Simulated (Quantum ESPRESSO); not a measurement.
## CaC2 under changes of volume

One of the cells (15.974 Å³/atom); the others are scaled copies at fixed shape and fractional positions:

```xyz
3
Lattice="-1.9343 1.9343 3.2021 1.9343 -1.9343 3.2021 1.9343 1.9343 -3.2021" Properties=species:S:1:pos:R:3 pbc="T T T"
Ca    0.0000    0.0000    0.0000
C     0.0000    0.0000    2.5752
C     0.0000    0.0000    3.8290
```

The cell comes from a database or a generator and needn't be the stable form of this composition.

```yaml
Program: Quantum ESPRESSO 7.5
Functional: LDA
Potentials_or_basis: GBRV 1.5 LDA
Cutoff: 612 eV
Density_cutoff: 4898 eV
k_mesh: 10 × 10 × 10
Occupations: fermi-dirac, width 0.05 eV
Spin: no spin polarisation
```

```tsv
volume (Å³/atom)	energy over the lowest point (meV/atom)	pressure (GPa)	gap on the mesh (eV)
15.016	1.68	1.9	1.06
15.335	0.00	-0.4	1.11
15.655	2.66	-2.5	1.15
15.974	?	?	?
16.294	19.28	-6.0	1.23
16.613	32.54	-7.5	1.26
16.933	48.69	-8.9	1.30
```

Task: What does the run at 15.974 Å³/atom give?

Result: Energy over the lowest point 9.20 meV/atom; pressure -4.3 GPa; gap on the mesh 1.19 eV.

Worked out: A Birch-Murnaghan fit of order 3 (a polynomial in V^(-2/3)) to the other rows has its minimum at 15.29 Å³/atom with B0 = V·E''(V) = 105 GPa and B' = 3.9 at fixed shape and positions, which overstates the stiffness. It gives 9.20 meV/atom at 15.974 Å³/atom, against the run's 9.20, and -dE/dV = -4.2 GPa, against -4.3. A straight line through the other rows of the gap, of slope 1.96 eV per unit of ln V, gives 1.19 eV, against the run's 1.19.

Energies are extrapolated to zero smearing.

A mesh can miss the band edges.

Run times: 7 timed runs behind this (LDA single point; inputs of 3 atoms) took 9.4 to 10 s of wall time each (median 9.5 s), on 2 MPI ranks of AMD EPYC 9R45 (Zen 5). Launch command: `OMP_NUM_THREADS=1 mpirun -n 2 pw.x -nk 2 -in pw.in > pw.out`. The hosts were shared with other jobs, which can slow a run.
